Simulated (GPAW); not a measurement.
# SnSe2 (P-3m1) in GPAW: notebook

The runs below take SnSe2 through dielectric tensor, with PBE.

All numbers are computed with GPAW 26.7.0; they aren't measurements. Logs are shortened: lines on timing, memory, paths and dates and some standing lists are left out, and cuts for length are marked. The log counts tension as positive stress, the text compression.

### Step 1. The crystal as given

It takes space group P-3m1 (No. 164, trigonal). The conventional cell has a = 3.811 Å, b = 3.811 Å, c = 6.136 Å, α = 90.00°, β = 90.00°, γ = 120.00°. Around Sn (site symmetry -3m) lie 6 Se at 2.68 Å. Around Se (site symmetry 3m) lie 3 Sn at 2.68 Å.

### Step 2. Dielectric tensor, PBE

Input file run.py:

```python
import numpy as np
from ase import Atoms
from ase.dft.bandgap import bandgap
from ase.io import write
from gpaw import GPAW, PW
from gpaw.response.df import DielectricFunction

atoms = Atoms(['Sn', 'Se', 'Se'],
              cell=[[3.811, 0.0, 0.0],
                    [-1.9055, 3.3004228138, 0.0],
                    [0.0, 0.0, 6.136]],
              scaled_positions=[[0.0, 0.0, 0.0],
                                [0.6666666667, 0.3333333333, 0.751],
                                [0.3333333333, 0.6666666667, 0.249]],
              pbc=True)

calc = GPAW(mode=PW(400),
            xc='PBE',
            kpts={'size': (7, 7, 4), 'gamma': True},
            occupations={'name': 'fermi-dirac', 'width': 0.001},
            nbands=24,
            convergence={'density': 1e-06},
            maxiter=150,
            txt='gpaw.txt')
atoms.calc = calc
energy = atoms.get_potential_energy()
calc.write('gs.gpw')
write('result.traj', atoms)
print(f'Energy: {energy:.6f} eV')
print('Fermi level:', round(calc.get_fermi_level(), 4), 'eV')
print(f'Gap: {bandgap(calc)[0]:.4f} eV, direct: {bandgap(calc, direct=True)[0]:.4f} eV')

for size in [(16, 16, 9)]:
    name = 'x'.join(str(n) for n in size)
    dense = calc.fixed_density(kpts={'size': size, 'gamma': True},
                               nbands=49, convergence={'bands': 43, 'eigenstates': 1e-7},
                               update_fermi_level=True, txt=f'dense-{name}.txt')
    dense.write(f'{name}.gpw', mode='all')
    df = DielectricFunction(f'{name}.gpw', frequencies=np.array([0.0]), hilbert=False, eta=0.001,
                            ecut=80, nbands=43, intraband=False, txt=f'df-{name}.txt')
    for xc in ['RPA']:
        for direction in ['x', 'y', 'z', [0, 1, 1], [1, 0, 1], [1, 1, 0]]:
            e0, e = df.get_macroscopic_dielectric_constant(xc=xc, direction=direction)
            print(f'{name} {xc} {direction}: {e0:.4f} without, {e:.4f} with local fields')
```

Potentials or basis: GPAW PAW data sets (gpaw-data 1.2.1), pw.

Started as:

```
$ OMP_NUM_THREADS=1 python run.py
```

gpaw.txt:

```text
__  _  _
 | _ |_)|_||  |
 |__||  | ||/\| - 26.7.0

Input parameters:
  mode=PW(ecut=400.0),
  convergence={'density': 1e-06},
  kpts=MonkhorstPack(size=(7, 7, 4), gamma=True),
  maxiter=150,
  nbands=24,
  occupations=Occupations(name='fermi-dirac', width=0.001),
  xc=XC(name='PBE')

Diagonalizing LCAO Hamiltonian
Converting LCAO to pw mode

             Se

         Se

       Sn

Atoms  # Å, Bohr magnetons
|   | symbol |         x |        y |        z |    initial magnetic moments |
|---|--------|-----------|----------|----------|-----------------------------|
| 0 |     Sn |  0.000000 | 0.000000 | 0.000000 | ( 0.0000,  0.0000,  0.0000) |
| 1 |     Se |  1.905500 | 1.100141 | 4.608136 | ( 0.0000,  0.0000,  0.0000) |
| 2 |     Se | -0.000000 | 2.200282 | 1.527864 | ( 0.0000,  0.0000,  0.0000) |

Unit cell  # Å
| periodic |         x |        y |        z |  lengths |     angles |
|----------|-----------|----------|----------|----------|------------|
|      yes |  3.811000 | 0.000000 | 0.000000 | 3.811000 |  90.000000 |
|      yes | -1.905500 | 3.300423 | 0.000000 | 3.811000 |  90.000000 |
|      yes |  0.000000 | 0.000000 | 6.136000 | 6.136000 | 120.000000 |

Number of symmetries: 12
Symmetry operations  # r_c * U_cc + t_c -> r_c
|    | kind |            matrix            |
|----|------|------------------------------|
|  0 |  σ   |  1, 1, 0,  0,-1, 0,  0, 0, 1 |
|  1 |  S6  |  1, 1, 0, -1, 0, 0,  0, 0,-1 |
|  2 |  E   |  1, 0, 0,  0, 1, 0,  0, 0, 1 |
|  3 |  C2  |  1, 0, 0, -1,-1, 0,  0, 0,-1 |
|  4 |  C2  |  0, 1, 0,  1, 0, 0,  0, 0,-1 |
|  5 |  C3  |  0, 1, 0, -1,-1, 0,  0, 0, 1 |
|  6 |  S6  |  0,-1, 0,  1, 1, 0,  0, 0,-1 |
|  7 |  σ   |  0,-1, 0, -1, 0, 0,  0, 0, 1 |
|  8 |  σ   | -1, 0, 0,  1, 1, 0,  0, 0, 1 |
|  9 |  i   | -1, 0, 0,  0,-1, 0,  0, 0,-1 |
| 10 |  C3  | -1,-1, 0,  1, 0, 0,  0, 0, 1 |
| 11 |  C2  | -1,-1, 0,  0, 1, 0,  0, 0,-1 |

BZ-sampling:
  Number of BZ points: 196
  Number of IBZ points: 28

  Monkhorst-Pack size: [7, 7, 4]
  Monkhorst-Pack shift: [0.0, 0.0, 0.125]

K-points  # in reciprocal-cell coordinates
|     |                                coordinates |     weight |
|-----|--------------------------------------------|------------|
|   0 | (  0.00000000,   0.00000000,   0.00000000) | 0.00510204 |
|   1 | (  0.00000000,   0.00000000,   0.25000000) | 0.01020408 |
|   2 | (  0.00000000,   0.00000000,   0.50000000) | 0.00510204 |
|   3 | (  0.14285714,   0.00000000,  -0.25000000) | 0.03061224 |
|   4 | (  0.14285714,   0.00000000,   0.00000000) | 0.03061224 |
|   5 | (  0.14285714,   0.00000000,   0.25000000) | 0.03061224 |
|   6 | (  0.14285714,   0.00000000,   0.50000000) | 0.03061224 |
|   7 | (  0.28571429,  -0.14285714,   0.00000000) | 0.03061224 |
|   8 | (  0.28571429,  -0.14285714,   0.25000000) | 0.06122449 |
|   9 | (  0.28571429,  -0.14285714,   0.50000000) | 0.03061224 |
| ... |                                            |            |
|  27 | (  0.42857143,   0.42857143,   0.50000000) | 0.03061224 |

Plane wave coefficients: 1412
Cutoff: 400.0 eV

Spin-components: 1 (collinear spins)
Bands:           24
Projectors:      16
Spin-degeneracy: 2
Datatype:        complex128

Parallelization:
  kpt:    1
  domain: 1
  band:   1

Density:
  Valence electrons: 26.0
  Components: 1
  Grid points: [18 18 30]
  Charge: 0.0  # |e|

Potential:
  Grid points: [18 18 30]

species:
  Sn:
    name:    Tin
    Z:       50.0
    valence: 14
    core:    36
    charge:  0.0  # [|e|]
    compensation charges:
      type: gauss
      rc: 0.38  # [Å]
      lmax: 2
    cutoffs:
      filter: 2.23  # [Å]
      core: 2.35  # [Å]
    projectors
    | kind |    occ | energy [eV] | rcut [Å] |
    |------|--------|-------------|----------|
    |   5s |  2.000 |     -10.538 |    1.201 |
    |   5p |  2.000 |      -3.696 |    1.270 |
    |   4d | 10.000 |     -25.845 |    1.185 |
    |    s |        |      16.674 |    1.201 |
    |    p |        |      23.515 |    1.270 |
    |    d |        |       1.367 |    1.185 |

    Using partial waves for Sn as LCAO basis

  Se:
    name:    Selenium
    Z:       34.0
    valence: 6
    core:    28
    charge:  0.0  # [|e|]
    compensation charges:
      type: gauss
      rc: 0.27  # [Å]
      lmax: 2
    cutoffs:
      filter: 1.77  # [Å]
      core: 2.67  # [Å]
    projectors
    | kind |    occ | energy [eV] | rcut [Å] |
    |------|--------|-------------|----------|
    |   4s |  2.000 |     -17.277 |    0.847 |
    |   4p |  4.000 |      -6.512 |    1.005 |
    |    s |        |       9.935 |    0.847 |
    |    p |        |      20.699 |    1.005 |
    |    d |        |       0.000 |    0.847 |

    Using partial waves for Se as LCAO basis

Reference energy: -300217.757568  # eV

eigensolver:
  PPCG
  Converge bands: occupied
  niter=2

density mixing:
  MSR1-Mixer
  Pratt-step length: 0.05
  Maximum mixing coefficient: 0.75
  Old densities: 10
  SVD Regularization: 0.005
  Good broyden scale: 1.0
  Trust region scale: 1.0
  Backstep threshold: 4.0
  History deletion threshold: 6.0
  Fourier metric: weight=20.0, sigma=0.015

occupation numbers:
  Fermi-Dirac:
    width: 0.0010  # eV

poisson solver:
  ecut: 3200.0  # eV

xc functional:
  name: PBE with 2 nearest neighbor stencil

convergence criteria:
- Maximum integral of absolute [dens]ity change: 1e-06 electrons / valence electron
- Maximum [total energy] change in last 3 cyles: 0.0005 eV / valence electron
- Maximum integral of absolute [eigenst]ate change: 4e-08 eV^2 / valence electron
maximum number of iterations: 150

SCF iterations
|iter     | |      energy | eigst |  dens |
|---------|-|-------------|-------|-------|
|iter:   1| |  -12.055421 | -0.06 |       |
|iter:   2| |  -12.002946 | -2.29 | -1.22 |
|iter:   3| |  -11.823339 | -2.08 | -1.26 |
|iter:   4| |  -11.817826 | -2.84 | -1.77 |
|iter:   5| |  -11.817773c| -4.25 | -2.35 |
|iter:   6| |  -11.817729c| -4.71 | -2.63 |
|iter:   7| |  -11.817746c| -6.02 | -3.40 |
|iter:   8| |  -11.817748c| -7.03 | -3.96 |
|iter:   9| |  -11.817748c| -7.55c| -4.75 |
|iter:  10| |  -11.817748c| -8.17c| -5.54 |
|iter:  11| |  -11.817748c| -8.68c| -6.06c|

Converged in 11 steps
Energy contributions relative to reference atoms: (reference = -300217.757568)

Energy contributions:
  Kinetic:          32.217672
  Coulomb:         -28.866868
  Zero:             -0.121232
  External:          0.000000
  Xc:              -15.047319
  Entropy:          -0.000000
  Spinorbit:         0.000000
  ----------------------------
  Free energy:     -11.817748
  Extrapolated:    -11.817748

dipole moment: (-6.350174, -10.998824, -20.448526)  # |e|*Ang

Fermi level: 5.607
Eigenvalues  # (at kpt = [0.000, 0.000, 0.000])
| band index |      eig [eV] | occ [0-2] |
|------------|---------------|-----------|
|          0 |       -16.104 |     2.000 |
|        ... |               |           |
|          5 |        -8.850 |     2.000 |
|          6 |        -7.071 |     2.000 |
|          7 |        -0.907 |     2.000 |
|          8 |         4.433 |     2.000 |
|          9 |         4.433 |     2.000 |
|         10 |         4.745 |     2.000 |
[... 8 lines left out ...]
|         19 |        14.094 |     0.000 |
|         20 |        14.781 |     0.000 |
|        ... |               |           |
|         23 |        15.934 |     0.000 |

Gap: 0.816 eV
Transition (v -> c):
  (s=0, k=0, n=12, [0.00, 0.00, 0.00]) -> (s=0, k=18, n=13, [0.43, 0.00, -0.25])
Direct/indirect transitions are different
Direct gap: 1.105 eV
Transition at: (s=0, k=0, n=12, [0.00, 0.00, 0.00])
# Writing to gs.gpw (mode='')
```

Wall time 7.7 min (1 thread of Arm Neoverse V1, shared host); peak memory 0.64 GiB.

Results:

```
Free energy                             : -11.8177 eV
Band gap on the k mesh                  : 0.82 eV, indirect (least direct gap 1.10 eV)
Electronic dielectric tensor (diagonal) : 10.27, 10.27, 8.14
```

Electronic dielectric tensor:
```
10.27  0.00  0.00
 0.00 10.27  0.00
 0.00  0.00  8.14
```

Caveat: the long-wavelength limit can be off by a per cent or two; spin-orbit coupling is left out, which moves the levels of the heavy elements; an odd mesh through Γ misses points on the zone boundary, where band edges often lie; this functional lacks dispersion, which binds the layers, so the pressure and a relaxed spacing across them are unreliable.

### Step 3. Dielectric tensor, PBE

This run uses another cell than the first one, of 26.24 Å³/atom, 1.020 times its volume.

Changes to run.py since step 2:

```diff
@@ -8,5 +8,5 @@
 atoms = Atoms(['Sn', 'Se', 'Se'],
-              cell=[[3.811, 0.0, 0.0],
-                    [-1.9055, 3.3004228138, 0.0],
-                    [0.0, 0.0, 6.136]],
+              cell=[[3.8362391461, 0.0, 0.0],
+                    [-1.9181195731, 3.3222805555, 0.0],
+                    [0.0, 0.0, 6.1766369459]],
               scaled_positions=[[0.0, 0.0, 0.0],
```

Potentials or basis: GPAW PAW data sets (gpaw-data 1.2.1), pw.

Started as:

```
$ OMP_NUM_THREADS=1 python run.py
```

gpaw.txt:

```text
__  _  _
 | _ |_)|_||  |
 |__||  | ||/\| - 26.7.0

Input parameters:
  mode=PW(ecut=400.0),
  convergence={'density': 1e-06},
  kpts=MonkhorstPack(size=(7, 7, 4), gamma=True),
  maxiter=150,
  nbands=24,
  occupations=Occupations(name='fermi-dirac', width=0.001),
  xc=XC(name='PBE')

Diagonalizing LCAO Hamiltonian
Converting LCAO to pw mode

             Se

         Se

       Sn

Atoms  # Å, Bohr magnetons
|   | symbol |         x |        y |        z |    initial magnetic moments |
|---|--------|-----------|----------|----------|-----------------------------|
| 0 |     Sn |  0.000000 | 0.000000 | 0.000000 | ( 0.0000,  0.0000,  0.0000) |
| 1 |     Se |  1.918120 | 1.107427 | 4.638654 | ( 0.0000,  0.0000,  0.0000) |
| 2 |     Se | -0.000000 | 2.214854 | 1.537983 | ( 0.0000,  0.0000,  0.0000) |

Unit cell  # Å
| periodic |         x |        y |        z |  lengths |     angles |
[... 158 lines left out ...]
|iter:   3| |  -11.867301 | -2.09 | -1.26 |
|iter:   4| |  -11.862041 | -2.87 | -1.76 |
|iter:   5| |  -11.862188c| -4.29 | -2.35 |
|iter:   6| |  -11.862114c| -4.72 | -2.64 |
|iter:   7| |  -11.862131c| -6.04 | -3.40 |
|iter:   8| |  -11.862132c| -7.06 | -3.97 |
|iter:   9| |  -11.862132c| -7.55c| -4.74 |
|iter:  10| |  -11.862132c| -8.17c| -5.55 |
|iter:  11| |  -11.862132c| -8.69c| -6.05c|

Converged in 11 steps
Energy contributions relative to reference atoms: (reference = -300217.757568)

Energy contributions:
  Kinetic:          29.106136
  Coulomb:         -26.351533
  Zero:             -0.117332
  External:          0.000000
  Xc:              -14.499402
  Entropy:          -0.000000
  Spinorbit:         0.000000
  ----------------------------
  Free energy:     -11.862132
  Extrapolated:    -11.862132

dipole moment: (-6.392790, -11.072637, -20.585757)  # |e|*Ang

Fermi level: 5.333
Eigenvalues  # (at kpt = [0.000, 0.000, 0.000])
| band index |      eig [eV] | occ [0-2] |
|------------|---------------|-----------|
|          0 |       -16.308 |     2.000 |
|        ... |               |           |
|          5 |        -8.932 |     2.000 |
|          6 |        -7.228 |     2.000 |
|          7 |        -1.083 |     2.000 |
|          8 |         4.224 |     2.000 |
|          9 |         4.224 |     2.000 |
|         10 |         4.527 |     2.000 |
[... 8 lines left out ...]
|         19 |        13.845 |     0.000 |
|         20 |        14.423 |     0.000 |
|        ... |               |           |
|         23 |        15.663 |     0.000 |

Gap: 0.799 eV
Transition (v -> c):
  (s=0, k=0, n=12, [0.00, 0.00, 0.00]) -> (s=0, k=18, n=13, [0.43, 0.00, -0.25])
Direct/indirect transitions are different
Direct gap: 1.021 eV
Transition at: (s=0, k=0, n=12, [0.00, 0.00, 0.00])
# Writing to gs.gpw (mode='')
```

It took 7.7 min on 1 thread of Arm Neoverse V1, shared host; peak memory 0.65 GiB.

What came out:

| Item | Value |
| --- | --- |
| Free energy | -11.8621 eV |
| Band gap on the k mesh | 0.80 eV, indirect (least direct gap 1.02 eV) |
| Electronic dielectric tensor (diagonal) | 10.38, 10.38, 8.20 |

Electronic dielectric tensor:
```
10.38  0.00  0.00
 0.00 10.38  0.00
 0.00  0.00  8.20
```

Caveat: the long-wavelength limit can be off by a per cent or two; spin-orbit coupling is left out, which moves the levels of the heavy elements; an odd mesh through Γ misses points on the zone boundary, where band edges often lie; this functional lacks dispersion, which binds the layers, so the pressure and a relaxed spacing across them are unreliable.

### Step 4. Dielectric tensor, PBE

This run uses another cell than the first one, of 26.76 Å³/atom, 1.040 times its volume.

Changes to run.py since step 3:

```diff
@@ -8,5 +8,5 @@
 atoms = Atoms(['Sn', 'Se', 'Se'],
-              cell=[[3.8362391461, 0.0, 0.0],
-                    [-1.9181195731, 3.3222805555, 0.0],
-                    [0.0, 0.0, 6.1766369459]],
+              cell=[[3.861150488, 0.0, 0.0],
+                    [-1.930575244, 3.3438544104, 0.0],
+                    [0.0, 0.0, 6.2167461018]],
               scaled_positions=[[0.0, 0.0, 0.0],
```

Potentials or basis: GPAW PAW data sets (gpaw-data 1.2.1), pw.

Started as:

```
$ OMP_NUM_THREADS=1 python run.py
```

gpaw.txt:

```text
__  _  _
 | _ |_)|_||  |
 |__||  | ||/\| - 26.7.0

Input parameters:
  mode=PW(ecut=400.0),
  convergence={'density': 1e-06},
  kpts=MonkhorstPack(size=(7, 7, 4), gamma=True),
  maxiter=150,
  nbands=24,
  occupations=Occupations(name='fermi-dirac', width=0.001),
  xc=XC(name='PBE')

Diagonalizing LCAO Hamiltonian
Converting LCAO to pw mode

             Se

         Se

       Sn

Atoms  # Å, Bohr magnetons
|   | symbol |         x |        y |        z |    initial magnetic moments |
|---|--------|-----------|----------|----------|-----------------------------|
| 0 |     Sn |  0.000000 | 0.000000 | 0.000000 | ( 0.0000,  0.0000,  0.0000) |
| 1 |     Se |  1.930575 | 1.114618 | 4.668776 | ( 0.0000,  0.0000,  0.0000) |
| 2 |     Se | -0.000000 | 2.229236 | 1.547970 | ( 0.0000,  0.0000,  0.0000) |

Unit cell  # Å
| periodic |         x |        y |        z |  lengths |     angles |
[... 158 lines left out ...]
|iter:   3| |  -11.896717 | -2.10 | -1.26 |
|iter:   4| |  -11.891781 | -2.89 | -1.76 |
|iter:   5| |  -11.892105c| -4.32 | -2.35 |
|iter:   6| |  -11.892009c| -4.74 | -2.65 |
|iter:   7| |  -11.892025c| -6.05 | -3.40 |
|iter:   8| |  -11.892027c| -7.08 | -3.98 |
|iter:   9| |  -11.892027c| -7.56c| -4.73 |
|iter:  10| |  -11.892027c| -8.18c| -5.56 |
|iter:  11| |  -11.892027c| -8.70c| -6.05c|

Converged in 11 steps
Energy contributions relative to reference atoms: (reference = -300217.757568)

Energy contributions:
  Kinetic:          26.204154
  Coulomb:         -24.006011
  Zero:             -0.113387
  External:          0.000000
  Xc:              -13.976784
  Entropy:          -0.000000
  Spinorbit:         0.000000
  ----------------------------
  Free energy:     -11.892027
  Extrapolated:    -11.892027

dipole moment: (-6.434951, -11.145663, -20.721523)  # |e|*Ang

Fermi level: 5.072
Eigenvalues  # (at kpt = [0.000, 0.000, 0.000])
| band index |      eig [eV] | occ [0-2] |
|------------|---------------|-----------|
|          0 |       -16.506 |     2.000 |
|        ... |               |           |
|          5 |        -9.013 |     2.000 |
|          6 |        -7.381 |     2.000 |
|          7 |        -1.254 |     2.000 |
|          8 |         4.023 |     2.000 |
|          9 |         4.023 |     2.000 |
|         10 |         4.317 |     2.000 |
[... 8 lines left out ...]
|         19 |        13.606 |     0.000 |
|         20 |        14.080 |     0.000 |
|        ... |               |           |
|         23 |        15.401 |     0.000 |

Gap: 0.778 eV
Transition (v -> c):
  (s=0, k=4, n=12, [0.14, 0.00, 0.00]) -> (s=0, k=18, n=13, [0.43, 0.00, -0.25])
Direct/indirect transitions are different
Direct gap: 0.943 eV
Transition at: (s=0, k=0, n=12, [0.00, 0.00, 0.00])
# Writing to gs.gpw (mode='')
```

stdout:

```text
Energy: -11.892027 eV
Fermi level: 5.0725 eV
Gap: 0.7781 eV, direct: 0.9434 eV
16x16x9 RPA x: 11.9164 without, 10.5037 with local fields
16x16x9 RPA y: 11.9164 without, 10.5037 with local fields
16x16x9 RPA z: 11.3808 without, 8.2824 with local fields
16x16x9 RPA [0, 1, 1]: 11.6486 without, 9.3931 with local fields
16x16x9 RPA [1, 0, 1]: 11.6486 without, 9.3931 with local fields
16x16x9 RPA [1, 1, 0]: 11.9164 without, 10.5037 with local fields
```

Run time: 7.8 min. Hardware: 1 thread of Arm Neoverse V1, shared host; peak memory 0.66 GiB.

Results:

| Item | Value |
| --- | --- |
| Free energy | -11.8920 eV |
| Band gap on the k mesh | 0.78 eV, indirect (least direct gap 0.94 eV) |
| Electronic dielectric tensor (diagonal) | 10.50, 10.50, 8.28 |

Electronic dielectric tensor:
```
10.50  0.00  0.00
 0.00 10.50  0.00
 0.00  0.00  8.28
```

Caveat: the long-wavelength limit can be off by a per cent or two; spin-orbit coupling is left out, which moves the levels of the heavy elements; an odd mesh through Γ misses points on the zone boundary, where band edges often lie; this functional lacks dispersion, which binds the layers, so the pressure and a relaxed spacing across them are unreliable.

(Continued in part 2 of 2.)
